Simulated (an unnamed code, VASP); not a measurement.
**Two plane-wave programs on TlCl**

```
Tl Cl
1.0
     0.00000    3.21955    3.21955
     3.21955    0.00000    3.21955
     3.21955    3.21955    0.00000
Tl Cl
1 1
Cartesian
  0.0000 0.0000 0.0000
  3.2196 3.2196 3.2196
```

The cell comes from a database or a generator and needn't be the stable form of this composition.

Alike in both runs: task band structure; functional r2SCAN; k mesh 7 × 7 × 7; occupations fermi-dirac, width 0.05 eV; no spin polarisation.

|  | VASP | unnamed code |
| --- | --- | --- |
| version | VASP 6.6.1 | unnamed code |
| potentials or method | VASP PAW PBE potentials, release 64 (Tl_d, Cl) | unnamed-code PAW |
| plane-wave cutoff (eV) | 520 | 500 |
| valence electrons in the cell | 20 | 20 |

The unnamed code gave:

```
gap on the k mesh at the Fermi level (eV) : 3.02
least direct gap on the mesh (eV)         : 3.02
gap along the band path (eV)              : 2.72
pressure (GPa)                            : 0.0
```

Question: Which values does VASP return?

Answer: gap on the k mesh at the Fermi level (eV): 3.03; least direct gap on the mesh (eV): 3.03; gap along the band path (eV): 2.73; pressure (GPa): -0.1.

The functional is the same, so the differences come from potentials, cutoffs and numerics.

Caveats: spin-orbit coupling is left out, which as a rule narrows the gap of such compounds by several tenths of an eV; the PAW data sets were made with another functional, which shifts forces and pressure a little (VASP); the mesh misses the band edges, which the band path finds closer together (VASP); the k mesh misses the band edges, so the gap on the mesh is wider than the one along the path (unnamed code); the PAW data sets come from PBE, with cores solved anew for the run's functional, which leaves a small shift of forces and pressure (unnamed code). r2SCAN opens gaps a little over a GGA but as a rule still falls short of measured ones.

Cost of the runs:

|  | VASP | unnamed code |
| --- | --- | --- |
| wall time | not given | 6.3 s |
| run on | 1 core | 2 threads |
| processor | Intel Xeon 6975P-C (Granite Rapids) | Arm Neoverse V1 |
| launch command | `mpirun -np 1 vasp_std > vasp.out` | `dft run input.yaml --threads 2 --pin off --max-ram 5632MiB --backend cpu --events-out ev --progress --plain --runs-dir out` |

Each time is that of a single run on a host shared with other jobs, which can slow it. A run may also have computed things that aren't shown. The unnamed code was a development build.
